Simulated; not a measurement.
**Cl: the effect of functional**

The system is Cl.

```
Cl
1.0
     3.14500   -2.25000    0.00000
     3.14500    2.25000    0.00000
     0.00000    0.00000    8.21000
Cl
4
Direct
  0.37000 0.63000 0.40000
  0.13000 0.87000 0.90000
  0.63000 0.37000 0.60000
  0.87000 0.13000 0.10000
```

Alike in all runs:

| Quantity | Value |
| --- | --- |
| Program | unnamed code |
| Task | band structure |
| Potentials or basis | all-electron LAPW, scalar-relativistic |
| Basis error allowed | 0.002 eV/atom |
| k mesh | 7 × 7 × 4 |
| Occupations | fermi-dirac, width 0.05 eV |
| Spin | no spin polarisation |

| functional | cutoff | gap on the mesh (eV) | pressure (GPa) | largest force (eV/Å) |
| --- | --- | --- | --- | --- |
| LDA | 283 eV (chosen from the basis error) | 2.34 | -2.4 | 0.19 |
| PBEsol | 282 eV (chosen from the basis error) | ? | ? | ? |
| r2SCAN | 282 eV (chosen from the basis error) | 2.88 | -0.7 | 0.20 |

Problem. What does the run with functional PBEsol give?

Solution. gap on the mesh 2.44 eV; pressure -0.9 GPa; largest force 0.17 eV/Å.

Runs at the PBE level aren't shown here.

Wall times with 4 atoms in the input: LDA band structure, 23 s; PBEsol band structure, 24 s; r2SCAN band structure, 28 s. They ran on 2 threads of Arm Neoverse V2. This isn't a like-for-like benchmark. The hosts were shared, and the program was a development build.
